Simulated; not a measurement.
BaSrO2: how the free axis answers a strain

BaSrO2, P4/mmm, a = 3.822 Å, c = 5.399 Å. The structure is a Materials Project entry; whether it is the stable form wasn't checked. The program: PBE, PAW, 420 eV, Γ-centred 8×8×6 mesh on 4 atoms, Gaussian smearing 0.02 eV; no spin polarisation. Series: uniaxial strain along a, with b, c and atoms relaxed; x is the strain in per cent. y is the change of c in per cent of 5.399 Å.

```
x (%) y (%)
 -4.5      ?
 -3.0   0.70
 -1.5   0.37
  0.0   0.00
  1.5  -0.40
  3.0  -0.82
  4.5  -1.25
```

Q: Fit y = c1 x + c2 x² to the other rows, say what c1 measures, and predict the missing y.

A: Least squares on the rows shown. y = −0.2527 x − 0.005897 x². So −c1 = 0.253 is Poisson's ratio for this pair of axes. At x = -4.5 the fit asked for gives 1.02 %. The run gave 1.00 %, so the fit is 0.02 % too high, a small miss on the scale of the series.

Cost: 14 of the runs behind this (inputs of 4 atoms) took 6.5 to 59 s of wall time each (median 23 s), on one thread of Arm Neoverse V1. The hosts were shared, and the program was a development build.
